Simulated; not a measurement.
Geometry optimisation: input, command and trajectory.

```yaml
crystal:
  lattice:
    - [2.1956190066, 1.2676412245, 5.8571481732]
    - [-2.1956190066, 1.2676412245, 5.8571481732]
    - [0.0, -2.535282449, 5.8571481732]
  atoms:
    - { symbol: Cu, position: [0.507623, 0.507623, 0.507623] }
    - { symbol: As, position: [0.004937, 0.004937, 0.004937] }
    - { symbol: Se, position: [0.868117, 0.868117, 0.868117] }
    - { symbol: Se, position: [0.368323, 0.368323, 0.368323] }
basis:
  ecutwfc: 420
kpoints:
  mp_grid: { grid: [9, 9, 9] }
hamiltonian:
  xc: pbe
scf:
  occupations: { method: gaussian, width: 0.02 }
output:
  forces: true
  stress: true
  eigenvalues: true
relax:
  adjacent_minimum: "off"
  f_tol: 0.005
  max_steps: 80
  cell: { stress_tol: 0.05 }
```

```bash
dft run input.yaml --threads 1 --pin off --max-ram 2560MiB --backend cpu --events-out ev --progress --plain --runs-dir out
```

The calculation used an electronic-structure code, DFT PBE, scalar-relativistic, plane waves, PAW.

Of 4 frames 3 are shown, positions in Å and forces in eV/Å; the SCF threshold varies from step to step. Steps run on the plane waves of an earlier cell, with a Pulay correction in the pressure. The basis is chosen afresh for the last frame, the zero of the energies, and at times for earlier ones too; energy and pressure step there, also at an unchanged geometry.

```xyz
4
Lattice="2.1956 1.2676 5.8571 -2.1956 1.2676 5.8571 0.0000 -2.5353 5.8571" Properties=species:S:1:pos:R:3:forces:R:3 pbc="T T T" step=1 free_energy_over_end_meV_per_atom=0.09 pressure_GPa=0.03
Cu    0.0000    0.0000    8.9197    0.0000    0.0000   -0.0307
As    0.0000    0.0000    0.0867    0.0000    0.0000   -0.0322
Se    0.0000    0.0000   15.2541    0.0000    0.0000    0.0298
Se    0.0000    0.0000    6.4720    0.0000    0.0000    0.0331
4
Lattice="2.1952 1.2674 5.8728 -2.1952 1.2674 5.8728 0.0000 -2.5348 5.8728" Properties=species:S:1:pos:R:3:forces:R:3 pbc="T T T" step=2 free_energy_over_end_meV_per_atom=0.03 pressure_GPa=0.01
Cu    0.0000    0.0000    8.9394    0.0000    0.0000   -0.0201
As    0.0000    0.0000    0.0825    0.0000    0.0000   -0.0006
Se    0.0000    0.0000   15.2987    0.0000    0.0000    0.0041
Se    0.0000    0.0000    6.4940    0.0000    0.0000    0.0166
4
Lattice="2.1958 1.2677 5.8738 -2.1958 1.2677 5.8738 0.0000 -2.5355 5.8738" Properties=species:S:1:pos:R:3:forces:R:3 pbc="T T T" step=4 free_energy_over_end_meV_per_atom=0.00 pressure_GPa=0.00
Cu    0.0000    0.0000    8.9368    0.0000    0.0000   -0.0031
As    0.0000    0.0000    0.0834    0.0000    0.0000   -0.0017
Se    0.0000    0.0000   15.3024    0.0000    0.0000    0.0039
Se    0.0000    0.0000    6.4971    0.0000    0.0000    0.0009
```

Run time: the PBE cell relaxation behind this (4 atoms in its input) needed 83 s (wall time) on one thread (processor not recorded). The program was a development build.
